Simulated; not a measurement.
## K3CaPCO7: a run for the field gradients

```yaml
crystal:
  lattice:
    - [5.756992, 0.0, 0.0]
    - [0.0, 7.283913, 0.0]
    - [-0.235357, 0.0, 9.90692]
  atoms:
    - { symbol: K, position: [0.238037, 0.25, 0.916902] }
    - { symbol: K, position: [0.743814, 0.006176, 0.739161] }
    - { symbol: K, position: [0.743814, 0.493824, 0.739161] }
    - { symbol: K, position: [0.256186, 0.506176, 0.260839] }
    - { symbol: K, position: [0.256186, 0.993824, 0.260839] }
    - { symbol: K, position: [0.761963, 0.75, 0.083098] }
    - { symbol: Ca, position: [0.221414, 0.75, 0.633579] }
    - { symbol: Ca, position: [0.778586, 0.25, 0.366421] }
    - { symbol: P, position: [0.293795, 0.25, 0.582211] }
    - { symbol: P, position: [0.706205, 0.75, 0.417789] }
    - { symbol: C, position: [0.260478, 0.75, 0.925677] }
    - { symbol: C, position: [0.739522, 0.25, 0.074323] }
    - { symbol: O, position: [0.727253, 0.25, 0.943189] }
    - { symbol: O, position: [0.058576, 0.75, 0.862473] }
    - { symbol: O, position: [0.449249, 0.75, 0.854804] }
    - { symbol: O, position: [0.233343, 0.075294, 0.666013] }
    - { symbol: O, position: [0.233343, 0.424706, 0.666013] }
    - { symbol: O, position: [0.560401, 0.25, 0.555515] }
    - { symbol: O, position: [0.842913, 0.75, 0.555368] }
    - { symbol: O, position: [0.157087, 0.25, 0.444632] }
    - { symbol: O, position: [0.439599, 0.75, 0.444485] }
    - { symbol: O, position: [0.766657, 0.575294, 0.333987] }
    - { symbol: O, position: [0.766657, 0.924706, 0.333987] }
    - { symbol: O, position: [0.550751, 0.25, 0.145196] }
    - { symbol: O, position: [0.941424, 0.25, 0.137527] }
    - { symbol: O, position: [0.272747, 0.75, 0.056811] }
kpoints:
  mp_grid: { grid: [4, 3, 2] }
scf:
  occupations: { method: fermi_dirac, width: 0.02 }
  max_iter: 80
hamiltonian:
  xc: pbe
  pseudopotentials: { kind: nc }
output:
  forces: true
  stress: true
  populations: true
  efg:
    quadrupole_moments_barn: { K: 0.0603, Ca: -0.0408, O: -0.02558 }
    contact_densities: true
magnetization:
  spin_polarized: true
  spin_orbit: true
```

```sh
dft run input.yaml --threads 1 --pin off --max-ram 2560MiB --backend cpu --events-out ev --progress --plain --runs-dir out
```

**Question.** Does this calculation finish, and if not, why?

**Answer.** The program refused the input. The input holds spin-orbit coupling on scalar files. The program says:

```
Error: 3 input errors — fix all and re-run
  1. inconsistent input (magnetization.spin_orbit, magnetization.noncollinear): true requires noncollinear: true — spin–orbit coupling acts on 2-spinor wavefunctions; set both flags
  2. inconsistent input (magnetization.spin_orbit, hamiltonian.pseudopotentials.kind): true requires a fully-relativistic hamiltonian.pseudopotentials.kind (nc_fr or paw_fr), or kind: all_electron without datasets and paw, which then solves Dirac's equation on LAPW. paw_fr resolves this project's PAW files (source: dft) by j as it reads them
```

Against a sound input the change was `magnetization`: not typed → {spin_polarized: true, spin_orbit: true}; `hamiltonian.pseudopotentials`: {kind: paw} → {kind: nc}; `scf.max_iter`: not typed → 80.

With the sound settings the run converges and gives V_zz (10²¹ V/m²) K1 3.56 (η 0.48), K2 1.39 (η 0.70), Ca 1.56 (η 0.57), P -0.34 (η 0.77), C 2.51 (η 0.05), O13 11.80 (η 0.97), among others; a site carries the number of its first atom in the input. The largest force is 0.3 eV/Å, so the atoms aren't at the calculated equilibrium and relaxing them would move these values.
